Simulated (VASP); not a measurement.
Here is a VASP 6.6.1 calculation.

INCAR

```
PREC = Accurate
ENCUT = 520
EDIFF = 1E-6
ISMEAR = 0
SIGMA = 0.03
LREAL = F
LASPH = T
NELM = 100
ALGO = Fast
ISIF = 2
LWAVE = F
LCHARG = F
GGA = CA
NBANDS = 15
```

The input KPOINTS:

```
regular mesh
0
Gamma
  14 14 14
```

File POSCAR:

```
YN
1.0
    0.0000000000      2.5742444476      2.1881077805
    2.5742444476      0.0000000000      2.1881077805
    2.5742444476      2.5742444476      0.0000000000
Y N
1 1
Direct
    0.0000000000      0.0000000000      0.0000000000
    0.5000000000      0.5000000000      0.5000000000
```

Potentials or basis: VASP PAW LDA potentials, release 64 (Y_sv, N).

The run is started by

```console
$ cat potpaw_LDA.64/Y_sv/POTCAR potpaw_LDA.64/N/POTCAR > POTCAR
$ mpirun -np 1 vasp_std > vasp.out
```

Problem. Predict the band gap on the k mesh.

Solution. None (metal or under the smearing width).

Problem. Estimate the pressure.

Solution. 4.4 GPa.

Stress tensor (GPa, compression positive):
```
-14.07   0.00   0.00
  0.00 -14.07   0.00
  0.00   0.00  41.30
```

Run time: the LDA single point behind this (2 atoms in its input) took 68 s of wall time on one MPI rank of Intel Xeon 6975P-C (Granite Rapids). The host was shared, so the time is rough.
